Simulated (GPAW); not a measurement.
Here is a GPAW 26.7.0 calculation.

The input run.py:

```python
from ase import Atoms
from ase.dft.bandgap import bandgap
from ase.io import write
from ase.units import GPa
from gpaw import GPAW, PW

atoms = Atoms(['Cd', 'Cd', 'O', 'O'],
              cell=[[3.6438946123, 0.0, 0.0],
                    [-1.8219473062, 3.155705303, 0.0],
                    [0.0, 0.0, 5.72849411]],
              scaled_positions=[[0.3333333333, 0.6666666667, 0.99866152],
                                [0.6666666667, 0.3333333333, 0.49866152],
                                [0.3333333333, 0.6666666667, 0.38623848],
                                [0.6666666667, 0.3333333333, 0.88623848]],
              pbc=True)

calc = GPAW(mode=PW(800),
            xc='PBE',
            kpts={'size': (8, 8, 5), 'gamma': True},
            occupations={'name': 'fermi-dirac', 'width': 0.05},
            nbands=31,
            convergence={'density': 1e-05, 'energy': 1e-05},
            maxiter=150,
            txt='gpaw.txt')
atoms.calc = calc
energy = atoms.get_potential_energy()
forces = atoms.get_forces()
stress = atoms.get_stress()
calc.write('gs.gpw')
write('result.traj', atoms)
print(f'Energy: {energy:.6f} eV')
print('Forces (eV/A):')
print(forces.round(4))
print('Stress (GPa):', (stress / GPa).round(3))
print('Fermi level:', round(calc.get_fermi_level(), 4), 'eV')
print(f'Gap: {bandgap(calc)[0]:.4f} eV, direct: {bandgap(calc, direct=True)[0]:.4f} eV')
```

Potentials or basis: GPAW PAW data sets (gpaw-data 1.2.1), pw.

The run is started by

```bash
$ OMP_NUM_THREADS=1 python run.py
```

Task: What does it give for the pressure?

Result: 2.1 GPa.

Task: What does it give for the largest force?

Result: 0.006 eV/Å.

Task: Estimate the band gap on the k mesh.

Result: None (metal or under the smearing width).

Forces in eV/Å, atoms in the order of the input:
```
Cd   0.000  0.000 -0.006
Cd   0.000  0.000 -0.006
O    0.000  0.000  0.006
O    0.000  0.000  0.006
```

Run time: the PBE single point behind this (4 atoms in its input) took 3.2 min of wall time on one thread of Intel Xeon at 2.5 GHz (Skylake/Cascade Lake). The host was shared with other jobs, which can slow a run.
